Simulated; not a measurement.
# MgTl: convergence with the PAW cutoff

An exercise on one series of results from a longer session: the logs are not shown, and one member is left open.

Method: DFT, PBE, PAW with the program's default frozen-core files, scalar-relativistic.

## The starting structure

The structure is cubic, space group Pm-3m (No. 221). Conventional cell: a = 3.635 Å, b = 3.635 Å, c = 3.635 Å, α = 90.00°, β = 90.00°, γ = 90.00°. Around Mg (site symmetry m-3m) lie 8 Tl at 3.15 Å. Tl (site symmetry m-3m) has 8 Mg at 3.15 Å as nearest neighbours.

Coordinates:

```cif
data_structure
_symmetry_space_group_name_H-M 'P 1'
_symmetry_Int_Tables_number 1
_cell_length_a 3.6350
_cell_length_b 3.6350
_cell_length_c 3.6350
_cell_angle_alpha 90.000
_cell_angle_beta 90.000
_cell_angle_gamma 90.000
_cell_volume 48.03
loop_
_atom_site_label
_atom_site_type_symbol
_atom_site_fract_x
_atom_site_fract_y
_atom_site_fract_z
_atom_site_occupancy
Mg1 Mg 0.00000 0.00000 0.00000 1
Tl1 Tl 0.50000 0.50000 0.50000 1
```

The cell comes from a crystallographic database entry that wasn't checked; take it as a given geometry, which may be far from equilibrium.

Atoms are numbered in the order of the input: Mg1, Tl2.

The first run:

input.yaml reads:

```yaml
crystal:
  lattice:
    - [3.635, 0.0, 0.0]
    - [0.0, 3.635, 0.0]
    - [0.0, 0.0, 3.635]
  atoms:
    - { symbol: Mg, position: [0.0, 0.0, 0.0] }
    - { symbol: Tl, position: [0.5, 0.5, 0.5] }
kpoints:
  mp_grid: { grid: [10, 10, 10] }
scf:
  occupations: { method: fermi_dirac, width: 0.08 }
hamiltonian:
  xc: pbe
  pseudopotentials: { kind: paw }
output:
  forces: true
  stress: true
  eigenvalues: true
  efg: { contact_densities: true }
basis:
  ecutwfc: 150
```

Steps of the session up to this table: With PAW files, cutoff 150 eV; With PAW files, cutoff 200 eV; With PAW files, cutoff 300 eV; With PAW files, cutoff 500 eV; With PAW files, cutoff 600 eV.

One of the session's tables, all rows but one given; the rest of the session is left out.

It belongs to the step «The sweep in one table». 

```
cutoff (eV)  pressure (GPa)
        150            3.90
        200            1.28
        300               ?
        500            1.71
        600            1.71
```

Estimate the missing values for cutoff (eV) = 300.

Worked estimate for «pressure (GPa)». A straight line through the neighbours (200, 1.28) and (500, 1.71) gives 1.28 + (1.71 − 1.28) × (300 − 200) / (500 − 200) = 1.42; a parabola fitted to 4 rows on both sides gives 1.25.

The run gave: pressure (GPa): 1.76. In «pressure (GPa)» the line misses by -0.34 and the parabola by -0.51. Between these rows the values bend or scatter more than so simple an estimate can follow.

Energies are those extrapolated to zero smearing.

To keep in mind: Warnings in the runs' records: gradients without spin orbit, cutoff below recommended, efg cores unanswered.

Run times: 5 timed runs behind this (inputs of 2 atoms) needed 1.8 to 2.9 s of wall time each (median 2 s), on one thread (processor not recorded). The program was a development build.
